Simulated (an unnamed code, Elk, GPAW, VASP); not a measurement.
Equation of state of PtAl2 under PBEsol

```yaml
crystal:
  lattice:
    - [0.00000, 2.95500, 2.95500]
    - [2.95500, 0.00000, 2.95500]
    - [2.95500, 2.95500, 0.00000]
  atoms:
    - { symbol: Pt, position: [0.00000, 0.00000, 0.00000] }
    - { symbol: Al, position: [0.75000, 0.75000, 0.75000] }
    - { symbol: Al, position: [0.25000, 0.25000, 0.25000] }
```

The cell was scaled at fixed shape and fractions and run with Elk, all-electron APW+lo, large basis; PBEsol, k mesh 8 × 8 × 8 on the cell of 3 atoms, fermi-dirac occupations of 0.05 eV, no spin polarisation, no spin-orbit coupling. Energies are those that the program minimises, any entropy of the smearing included. For a metal such a mesh isn't converged to the digits shown.

```csv
V (Å³/atom),energy over the lowest row (meV/atom)
16.1700,23.48
16.5140,8.73
16.8580,1.15
17.2021,0.00
17.5461,?
17.8902,14.45
18.2342,28.89
```

Problem. Fit the third-order Birch-Murnaghan form, give V0, B0 and B′, and predict the energy left open.

Solution. With y = (V0/V)^(2/3), E = E0 + (9 V0 B0/16) [(y - 1)³ B′ + (y - 1)² (6 - 4y)]. Least squares through the rows shown give V0 = 17.0936 Å³/atom, E0 = -0.29 meV, B0 = 138.1 GPa (1 eV/Å³ = 160.218 GPa) and B′ = 4.41, with a largest miss of 0.01 meV. At V = 17.5461 the form with these constants gives 4.63 meV; the run gave 4.63 meV an atom. Other set-ups at this level, from all their volumes (Å³/atom, GPa): GPAW, PAW data sets generated for this functional: V0 17.144, B0 137.8; the unnamed code, all-electron LAPW, scalar-relativistic: V0 17.085, B0 138.2; VASP, PBE PAW files Al, Pt, 520 eV (made for PBE): V0 17.083, B0 139.2.

Time and hardware:

|  | Elk | GPAW | unnamed code | VASP |
| --- | --- | --- | --- | --- |
| wall time | — | — | 55 s | — |
| run on | 4 threads | 1 thread | 2 threads | 1 core |
| processor | Arm Neoverse V1 | Intel Xeon Platinum 8488C (Sapphire Rapids) | Arm Neoverse V1 | AMD EPYC 7R43 (Zen 3) |
| launch command | `OMP_NUM_THREADS=4 elk` | `gpaw-setup -f PBEsol Al Pt; OMP_NUM_THREADS=1 python run.py` | not recorded | `mpirun -np 1 vasp_std > vasp.out` |

Each time is that of a single run on a host shared with other jobs, which can slow it. Each covers the whole scan over volumes. The unnamed code was a development build.
